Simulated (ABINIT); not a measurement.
# Cu2O (Cuprite) (Pn-3m) in ABINIT: reference runs, part 2 of 2

ABINIT 10.8.3 (patched build).

## 3. Single point, PBE

run.py reads:

```python
import json, os
import numpy as np
from ase.units import GPa
from ase.calculators.abinit import Abinit, AbinitProfile
from ase.io import read

atoms = read('POSCAR')

profile = AbinitProfile(command='abinit', pp_paths=[os.path.abspath('pseudos')])
params = dict(
    pps='pawxml', xc='PBE',
    ecut=707.496,
    pawecutdg=1306.1465,
    kptopt=1,
    ngkpt=[6, 6, 6],
    nshiftk=1,
    shiftk=[0.0, 0.0, 0.0],
    ixc=11,
    nband=53,
    occopt=3,
    tsmear=0.05,
    nstep=100,
    tolvrs=1e-09,
    prtwf=0,
    prtden=0,
)

atoms.calc = Abinit(profile=profile, directory='run', **params)
energy = atoms.get_potential_energy()
forces = atoms.get_forces()
stress = atoms.get_stress()
print(f'energy {energy:.6f} eV')
print('forces (eV/A)')
print(np.round(forces, 5))
print('stress (GPa, Voigt, tension positive)', np.round(stress / GPa, 4))
json.dump(dict(energy=energy, forces=forces.tolist(), stress=stress.tolist(), cell=atoms.cell.tolist(), frac=atoms.get_scaled_positions(wrap=False).tolist()), open('results.json', 'w'))
```

POSCAR reads:

```
Cu2O
1.0
    4.2600000000      0.0000000000      0.0000000000
    0.0000000000      4.2600000000      0.0000000000
    0.0000000000      0.0000000000      4.2600000000
Cu O
4 2
Direct
    0.7500000000      0.2500000000      0.7500000000
    0.7500000000      0.7500000000      0.2500000000
    0.2500000000      0.7500000000      0.7500000000
    0.2500000000      0.2500000000      0.2500000000
    0.5000000000      0.5000000000      0.5000000000
    0.0000000000      0.0000000000      0.0000000000
```

Potentials or basis: JTH PAW PBE v2.0.

The run is started by

```console
$ python run.py
```

What it wrote:

```text
energy -22424.495743 eV
forces (eV/A)
[[ 0. -0. -0.]
 [ 0. -0. -0.]
 [ 0. -0. -0.]
 [ 0. -0. -0.]
 [-0. -0. -0.]
 [ 0.  0.  0.]]
stress (GPa, Voigt, tension positive) [-3.2503 -3.2503 -3.2503  0.      0.      0.    ]
```

abinit.in:

```text
ecut 707.496 eV
ixc 11
kptopt 1
natom 6
nband 53
ngkpt
6 6 6
nshiftk 1
nsppol 1
nstep 100
occopt 3
pawecutdg 1306.1465 eV
prtden 0
prtwf 0
shiftk
0.0 0.0 0.0
tolvrs 1e-09
tsmear 0.05 eV
#Definition of the unit cell
acell
1.00000000000000 1.00000000000000 1.00000000000000 Angstrom
rprim
4.26000000000000 0.00000000000000 0.00000000000000
0.00000000000000 4.26000000000000 0.00000000000000
0.00000000000000 0.00000000000000 4.26000000000000
chkprim 0 # Allow non-primitive cells
#Definition of the atom types
ntypat 2
znucl 8 29
#Enumerate different atomic species
typat
 2 2 2 2 1 1
pseudos "./pseudos/O.GGA_PBE-JTH.xml,
./pseudos/Cu.GGA_PBE-JTH.xml"
#Definition of the atoms
xcart
6.03767497204899 2.01255832401633 6.03767497204899
6.03767497204899 6.03767497204899 2.01255832401633
2.01255832401633 6.03767497204899 6.03767497204899
2.01255832401633 2.01255832401633 2.01255832401633
4.02511664803266 4.02511664803266 4.02511664803266
0.00000000000000 0.00000000000000 0.00000000000000
chkexit 1 # abinit.exit file in the running directory terminates after the current SCF
```

abinit.abo:

```text
.Version 10.8.3 of ABINIT
 Symmetries : space group Pn -3 m (#224); Bravais cP (primitive cubic)
================================================================================
 Values of the parameters that define the memory need of the present run
     intxc =       0    ionmov =       0      iscf =      17    lmnmax =      18
     lnmax =       6     mgfft =      40  mpssoang =       3    mqgrid =    3001
     natom =       6  nloc_mem =       2    nspden =       1   nspinor =       1
    nsppol =       1      nsym =      48    n1xccc =       1    ntypat =       2
    occopt =       3   xclevel =       2
       mpw =        3328          nfft =       64000          nkpt =          20
 PAW method is used; the additional fine FFT grid is defined by:
   mgfftf=        54    nfftf =    157464
================================================================================
================================================================================

--------------------------------------------------------------------------------
------------- Echo of variables that govern the present computation ------------
--------------------------------------------------------------------------------
 -outvars: echo values of preprocessed input variables --------
            acell      1.8897261259E+00  1.8897261259E+00  1.8897261259E+00 Bohr
              amu      1.59994000E+01  6.35460000E+01
          chkexit           1
          chkprim           0
             ecut      2.59999984E+01 Hartree
              ixc          11
         kptrlatt        6    0    0      0    6    0      0    0    6
          kptrlen      4.83013998E+01
            natom           6
            nband          53
            ngfft          40      40      40
          ngfftdg          54      54      54
             nkpt          20
            nstep         100
             nsym          48
           ntypat           2
           occopt           3
        pawecutdg      4.79999985E+01 Hartree
         pawxcdev           0
           prtden           0
            prtwf           0
            rprim      4.2600000000E+00  0.0000000000E+00  0.0000000000E+00
                       0.0000000000E+00  4.2600000000E+00  0.0000000000E+00
                       0.0000000000E+00  0.0000000000E+00  4.2600000000E+00
          spgroup         224
           tolvrs      1.00000000E-09
           tsmear      1.83746611E-03 Hartree
            typat      2  2  2  2  1  1
           useylm           1
           xangst      3.1950000000E+00  1.0650000000E+00  3.1950000000E+00
                       3.1950000000E+00  3.1950000000E+00  1.0650000000E+00
                       1.0650000000E+00  3.1950000000E+00  3.1950000000E+00
                       1.0650000000E+00  1.0650000000E+00  1.0650000000E+00
                       2.1300000000E+00  2.1300000000E+00  2.1300000000E+00
                      -3.9930527218E-11 -3.9930527218E-11 -3.9930527218E-11
            xcart      6.0376749722E+00  2.0125583240E+00  6.0376749722E+00
                       6.0376749722E+00  6.0376749722E+00  2.0125583240E+00
[... 204 lines left out ...]
   2.00000    2.00000    2.00000    2.00000    2.00000    2.00000    2.00000    2.00000
   2.00000    2.00000    2.00000    2.00000    2.00000    2.00000    2.00000    2.00000
   2.00000    2.00000    2.00000    2.00000    2.00000    2.00000    2.00000    2.00000
   2.00000    2.00000    2.00000    2.00000    2.00000    2.00000    2.00000    2.00000
   2.00000    1.99639    1.99639    1.99639    0.02454    0.00000    0.00000    0.00000
   0.00000    0.00000    0.00000    0.00000    0.00000
 prteigrs : prtvol=0 or 1, do not print more k-points.

--- !EnergyTerms
iteration_state     : {dtset: 1, }
comment             : Components of total free energy in Hartree
kinetic             :  5.90399023885132E+01
hartree             :  2.16288740585663E+02
xc                  : -1.66701359061883E+01
Ewald energy        : -4.50188719933663E+02
psp_core            :  2.66561294272466E+01
local_psp           : -5.32532064321793E+02
PAW spherical_terms : -1.26678867851488E+02
internal            : -8.24085015611710E+02
'-kT*entropy'       : -3.08183580371079E-06
total_energy        : -8.24085018693545E+02
total_energy_eV     : -2.24244957431965E+04
...

--- !EnergyTermsDC
iteration_state     : {dtset: 1, }
comment             : '"Double-counting" decomposition of free energy'
band_energy         : -8.79279535620070E+01
Ewald energy        : -4.50188719933663E+02
psp_core            :  2.66561294272466E+01
xc_dc               : -2.11404544166439E+02
PAW spherical_terms : -1.01219929382545E+02
internal            : -8.24085017617407E+02
'-kT*entropy'       : -3.08183580371079E-06
total_energy_dc     : -8.24085020699243E+02
total_energy_dc_eV  : -2.24244957977744E+04
...

--- !EnergyTermsWithPAWCore
iteration_state     : {dtset: 1, }
comment             : 'Components of total free energy, including PAW core contributions'
Total energy        : -6.77040199694811E+03
Total energy DC     : -6.77040199895380E+03
Total energy (eV)   : -1.84232023779516E+05
Total energy DC (eV): -1.84232023834094E+05
...

 Cartesian components of stress tensor (hartree/bohr^3)
  sigma(1 1)= -1.10474940E-04  sigma(3 2)=  0.00000000E+00
  sigma(2 2)= -1.10474940E-04  sigma(3 1)=  0.00000000E+00
  sigma(3 3)= -1.10474940E-04  sigma(2 1)=  0.00000000E+00

-Cartesian components of stress tensor (GPa)         [Pressure=  3.2503E+00 GPa]
- sigma(1 1)= -3.25028496E+00  sigma(3 2)=  0.00000000E+00
- sigma(2 2)= -3.25028496E+00  sigma(3 1)=  0.00000000E+00
- sigma(3 3)= -3.25028496E+00  sigma(2 1)=  0.00000000E+00

== END DATASET(S) ==============================================================
================================================================================

 -outvars: echo values of variables after computation  --------
            acell      1.8897261259E+00  1.8897261259E+00  1.8897261259E+00 Bohr
           etotal     -8.2408502070E+02
            fcart      4.3552134933E-32 -4.3552134933E-32 -8.7104269866E-32
                       4.3552134933E-32 -4.3552134933E-32 -8.7104269866E-32
                       4.3552134933E-32 -4.3552134933E-32 -8.7104269866E-32
                       4.3552134933E-32 -4.3552134933E-32 -8.7104269866E-32
                      -4.7907348426E-31 -3.0486494453E-31 -8.7104269866E-32
                       3.0486494453E-31  4.7907348426E-31  4.3552134933E-31
            rprim      4.2600000000E+00  0.0000000000E+00  0.0000000000E+00
                       0.0000000000E+00  4.2600000000E+00  0.0000000000E+00
                       0.0000000000E+00  0.0000000000E+00  4.2600000000E+00
           strten     -1.1047494040E-04 -1.1047494040E-04 -1.1047494040E-04
                       0.0000000000E+00  0.0000000000E+00  0.0000000000E+00
           xangst      3.1950000000E+00  1.0650000000E+00  3.1950000000E+00
                       3.1950000000E+00  3.1950000000E+00  1.0650000000E+00
                       1.0650000000E+00  3.1950000000E+00  3.1950000000E+00
                       1.0650000000E+00  1.0650000000E+00  1.0650000000E+00
                       2.1300000000E+00  2.1300000000E+00  2.1300000000E+00
                      -3.9930527218E-11 -3.9930527218E-11 -3.9930527218E-11
             xred      7.4999999999E-01  2.4999999999E-01  7.4999999999E-01
                       7.4999999999E-01  7.4999999999E-01  2.4999999999E-01
                       2.4999999999E-01  7.4999999999E-01  7.4999999999E-01
                       2.4999999999E-01  2.4999999999E-01  2.4999999999E-01
                       4.9999999999E-01  4.9999999999E-01  4.9999999999E-01
                      -9.3733631967E-12 -9.3733631967E-12 -9.3733631967E-12
 Calculation completed.
```

Results:

```
Free energy                                           : -22424.4958 eV
Pressure                                              : 3.3 GPa
Band gap on the k mesh                                : 0.54 eV, direct
Valence electrons inside the program's atomic spheres : Cu 17.37; O 4.63
```

Levels at points of the mesh, in eV from the valence-band top:
| k point | band 40 | band 41 | band 42 | band 43 | band 44 | band 45 | band 46 | band 47 | band 48 | band 49 |
| --- | --- | --- | --- | --- | --- | --- | --- | --- | --- | --- |
| (0.00, 0.00, 0.00) | -1.56 | -1.56 | 0.00 | 0.00 | 0.00 | 0.54 | 1.19 | 1.19 | 7.92 | 7.92 |
| (0.50, 0.00, 0.00) | -1.68 | -1.20 | -1.20 | -0.39 | -0.39 | 2.25 | 2.25 | 4.20 | 4.20 | 7.39 |
| (0.50, 0.50, 0.00) | -1.48 | -1.22 | -1.22 | -0.66 | -0.66 | 1.90 | 1.90 | 3.83 | 3.83 | 6.78 |
| (0.50, 0.50, 0.50) | -1.61 | -0.98 | -0.57 | -0.57 | -0.57 | 2.41 | 2.41 | 2.41 | 4.87 | 4.87 |

## 4. Comparison with measurements

Step 2. Measured gap of Cu2O: 2.17 eV (direct; quoted in “Importance of surface oxygen vacancies for ultrafast hot carrier relaxation and transport in Cu2O”, 2021, arxiv:2103.03167). This calculation gives 0.54 eV (-1.63 eV). So large a miss can be the level of theory's own, or it may mean another phase, state or a wrong row. The value is that of PBE on a finite k mesh, which can miss the band edges, without temperature or zero-point motion. Semilocal functionals fall short of measured gaps as a rule.

Step 3. Against the measured gap of Cu2O, 2.17 eV (direct; quoted in “Importance of surface oxygen vacancies for ultrafast hot carrier relaxation and transport in Cu2O”, 2021, arxiv:2103.03167), the calculated 0.54 eV is off by -1.63 eV. So large a miss can be the level of theory's own, or it may mean another phase, state or a wrong row. The value is that of PBE on a finite k mesh, which can miss the band edges, without temperature or zero-point motion. Semilocal functionals fall short of measured gaps as a rule.
